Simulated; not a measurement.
## LiMgAlH₆ — ²⁵Mg NMR of the central transition

Cell: a computed structure from the Materials Project (it need not be an observed phase) whose atoms were relaxed with PBE, the cell held.

```
CELL_PARAMETERS angstrom
8.00050 0.00000 0.00000
-4.00025 6.92863 0.00000
0.00000 0.00000 4.37376
ATOMIC_POSITIONS crystal
Li 0.29607 0.29607 0.50000
Li 0.00000 0.70393 0.50000
Li 0.70393 0.00000 0.50000
Mg 0.63762 0.63762 0.00000
Mg 0.00000 0.36238 0.00000
Mg 0.36238 0.00000 0.00000
Al 0.00000 0.00000 0.00000
Al 0.33333 0.66667 0.49768
Al 0.66667 0.33333 0.50232
H 0.20931 0.09500 0.78052
H 0.88569 0.79069 0.78052
H 0.90500 0.11431 0.78052
H 0.11431 0.90500 0.21948
H 0.79069 0.88569 0.21948
H 0.09500 0.20931 0.21948
H 0.87351 0.45412 0.72838
H 0.58061 0.12649 0.72838
H 0.54588 0.41939 0.72838
H 0.41939 0.54588 0.27162
H 0.12649 0.58061 0.27162
H 0.45412 0.87351 0.27162
H 0.54069 0.76353 0.72267
H 0.22284 0.45931 0.72267
H 0.23647 0.77716 0.72267
H 0.77716 0.23647 0.27733
H 0.45931 0.22284 0.27733
H 0.76353 0.54069 0.27733
```

Atoms are numbered from 1 in the order listed; like atoms form one site, named after its first atom.

Level of theory: DFT, PBE, plane waves and PAW, scalar-relativistic, 420 eV cutoff, Γ-centred 4×4×6 k-points, Fermi–Dirac smearing 0.02 eV.

²⁵Mg has I = 5/2 and Q = 199.4 mb (Pyykkö 2018); at 14.1 T its Larmor frequency is ν₀ = 36.8 MHz. Only the quadrupole interaction is simulated: positions count from each site's isotropic chemical shift, and J coupling is left out, as are shift anisotropy and dipolar coupling, which fast spinning averages.

(1) Give C_Q, η, the quadrupolar product P_Q = |C_Q|(1 + η²/3)^½, the second-order isotropic shift and the breadth of the pattern (fast magic-angle spinning) for each Mg site.

Answers

(1) 

```tsv
site	first shell	C_Q (MHz)	η	P_Q (MHz)	δ_QIS (ppm)	breadth (kHz)
Mg	6 H at 1.93–1.98 Å	1.50	0.19	1.51	-10.1	0.838
```

δ_QIS = −(ν_Q²/30ν₀²)[I(I+1) − 3/4](1 + η²/3) × 10⁶ ppm with ν_Q = 3|C_Q|/[2I(2I−1)]; it falls as 1/B₀² in ppm, and the breadth as 1/B₀ in kHz.

A run of the calculation behind this (27 atoms in its input) needed 60 s on one thread of Arm Neoverse V1. The command was `dft run input.yaml --threads 1 --pin off --max-ram 2560MiB --backend cpu --events-out ev --progress --plain --runs-dir out`. The host was shared, so the time is rough. The program was a development build.
